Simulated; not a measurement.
A run of the program:

File input.yaml:

```yaml
crystal:
  lattice:
    - [0.0, 2.223, 2.223]
    - [2.223, 0.0, 2.223]
    - [2.223, 2.223, 0.0]
  atoms:
    - { symbol: Ta, position: [0.0, 0.0, 0.0] }
    - { symbol: C, position: [0.5, 0.5, 0.5] }
hamiltonian:
  xc: b3lyp
  pseudopotentials: { kind: paw }
kpoints:
  mp_grid: { grid: [5, 5, 5] }
scf:
  occupations: { method: fermi_dirac, width: 0.05 }
output:
  forces: true
  stress: true
relax:
  f_tol: 0.01
  max_steps: 40
  cell: { stress_tol: 0.05 }
```

Potentials or basis: built-in PAW.

Launch:

```console
$ dft run input.yaml --threads 2 --pin off --max-ram 5632MiB --backend cpu --events-out ev --progress --plain --runs-dir out
```

Hardware: 2 threads of Arm Neoverse N1 (shared host).

Q: How long does it take, and how much memory?

A: Run time: 64 s on 2 threads of Arm Neoverse N1, with other jobs on the host, peak memory 0.61 GiB. Counts: scf iterations 97, plane waves 459, k points 10, bands 13, ion steps 7.
